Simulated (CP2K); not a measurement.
# Sn2Ir under changes of volume

One of the cells (21.217 Å³/atom); the others are scaled copies at fixed shape and fractional positions:

```xyz
3
Lattice="4.4816 0.0000 0.0000 2.2408 3.8812 0.0000 2.2408 1.2937 3.6592" Properties=species:S:1:pos:R:3 pbc="T T T"
Ir    0.0000    0.0000    0.0000
Sn    6.7225    3.8812    2.7444
Sn    2.2408    1.2937    0.9148
```

| Quantity | Value |
| --- | --- |
| Program | CP2K 2026.2 |
| Functional | PBEsol |
| Potentials or basis | POTENTIAL_UZH Ir GTH-PBE-q17, Sn GTH-PBE-q4; TZVP-MOLOPT-PBE-GTH basis |
| Density cutoff | 6123 eV |
| k mesh | 7 × 7 × 7 |
| Occupations | fermi-dirac, width 0.05 eV |
| Spin | no spin polarisation |

```tsv
volume (Å³/atom)	energy over the lowest point (meV/atom)	pressure (GPa)
19.944	?	?
20.368	64.01	12.5
20.792	35.69	9.0
21.217	16.32	5.9
21.641	4.79	3.1
22.065	0.00	0.7
22.490	1.06	-1.3
```

What does the run at 19.944 Å³/atom give?

Energy over the lowest point 102.35 meV/atom; pressure 16.5 GPa.

Worked out: A Birch-Murnaghan fit of order 3 (a polynomial in V^(-2/3)) to the other rows has its minimum at 22.19 Å³/atom with B0 = V·E''(V) = 110 GPa and B' = 6.7. It gives 102.67 meV/atom at 19.944 Å³/atom, against the run's 102.35, and -dE/dV = 16.8 GPa, against 16.5.

Energies are extrapolated to zero smearing.

Caveats: the potentials were made for another functional, which shifts forces and pressure; the basis of atomic orbitals isn't converged, which shifts pressures, moduli and gaps.

Run times: 7 timed runs behind this (PBEsol single point; inputs of 3 atoms) took 37 to 50 s of wall time each (median 42 s), on one thread of Intel Xeon 6975P-C (Granite Rapids). Launch command: `OMP_NUM_THREADS=1 cp2k.psmp -i sn2ir_eos.inp -o sn2ir_eos.out`. The hosts were shared with other jobs, which can slow a run.
